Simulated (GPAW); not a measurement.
Runs of GPAW 26.7.0 on AlAs. The structure is cubic, space group F-43m (No. 216). Conventional cell: a = 5.661 Å, b = 5.661 Å, c = 5.661 Å, α = 90.00°, β = 90.00°, γ = 90.00°. Around As (site symmetry -43m) lie 4 Al at 2.45 Å. Around Al (site symmetry -43m) lie 4 As at 2.45 Å. 

```tsv
task	level	potentials or basis	k mesh	cutoff (eV)	smearing	maxiter	eigensolver	kernel	response ecut	response k mesh	other keys	mesh quality	gap on the mesh (eV)	V0 of scaled cells (Å³/atom)	B0 (GPa)
single point	r2SCAN	GPAW PAW data sets (gpaw-data 1.2.1), pw	7 × 7 × 7	500	fermi-dirac 0.01 eV	150	-	-	-	-	-	not flagged	1.92	-	-
equation of state	revPBE+D4	the program's PAW data sets (release 1.2.1) made for this functional, pw	8 × 8 × 8	600	fermi-dirac 0.05 eV	150	-	-	-	-	-	not flagged	-	22.57	76
equation of state	BLYP+D3	PAW data sets generated in the run's folder for this functional, pw	8 × 8 × 8	600	fermi-dirac 0.05 eV	150	davidson	-	-	-	-	not flagged	-	(a)	68
eps q	r2SCAN	GPAW PAW data sets (gpaw-data 1.2.1), pw	7 × 7 × 7	500	fermi-dirac 0.05 eV	100	-	ALDA	30 eV	4 × 4 × 4	several, not listed	coarse	1.92	-	-
```

Alike in all rows: no spin polarisation; cell as given.

Task: Estimate the missing entries.

Result: (a) 23.47.

Caveats: some runs use coarse meshes; the PAW data sets were made with another functional, which shifts forces and pressure a little (some runs); the cutoff is short for stress and forces, so pressures can be off by a GPa or more (some runs); an odd mesh through Γ misses points on the zone boundary, where band edges often lie (some runs); response on these states lacks terms of the Hamiltonian (some runs).

A k mesh can miss the band edges, and the runs leave out spin-orbit coupling on As.

Runs at the PBE level aren't shown here.

Timing: 4 timed runs behind this (inputs of 2 atoms) took 20 to 80 s of wall time each, on one thread of Arm Neoverse V1. For example: r2SCAN single point, 20 s; BLYP+D3 equation of state, 66 s; revPBE+D4 equation of state, 80 s. This isn't a like-for-like benchmark. The hosts were shared with other jobs, which can slow a run.
